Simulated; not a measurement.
Crystal: CaS (Oldhamite).

```
CELL_PARAMETERS angstrom
0.00000 2.84300 2.84300
2.84300 0.00000 2.84300
2.84300 2.84300 0.00000
ATOMIC_POSITIONS crystal
Ca 0.00000 0.00000 0.00000
S 0.50000 0.50000 0.50000
```

Base run:

| Quantity | Value |
| --- | --- |
| Program | unnamed code |
| Functional | RPBE |
| Potentials or basis | all-electron LAPW, scalar-relativistic |
| Cutoff | 167 eV (chosen from the basis error) |
| Basis error allowed | 0.001 eV/atom |
| k mesh | 8 × 8 × 8 |
| Occupations | gaussian, width 0.02 eV |
| Spin | no spin polarisation |

Its results: band gap on the k mesh 2.48 eV, indirect (least direct gap 3.28 eV); pressure 3.0 GPa.

Q: The run is repeated on the same cell with these changes: functional from RPBE to LDA. What comes out?

A: Band gap on the k mesh 2.14 eV, indirect (least direct gap 2.96 eV); pressure -3.8 GPa.

LDA binds more tightly than RPBE, so the same cell stands under less pressure.

A k mesh can miss the band edges.

Wall times with 2 atoms in the input: LDA single point, 3.9 s; RPBE single point, 4 s. They ran on one thread of Arm Neoverse V1. This isn't a like-for-like benchmark. The hosts were shared, and the program was a development build.
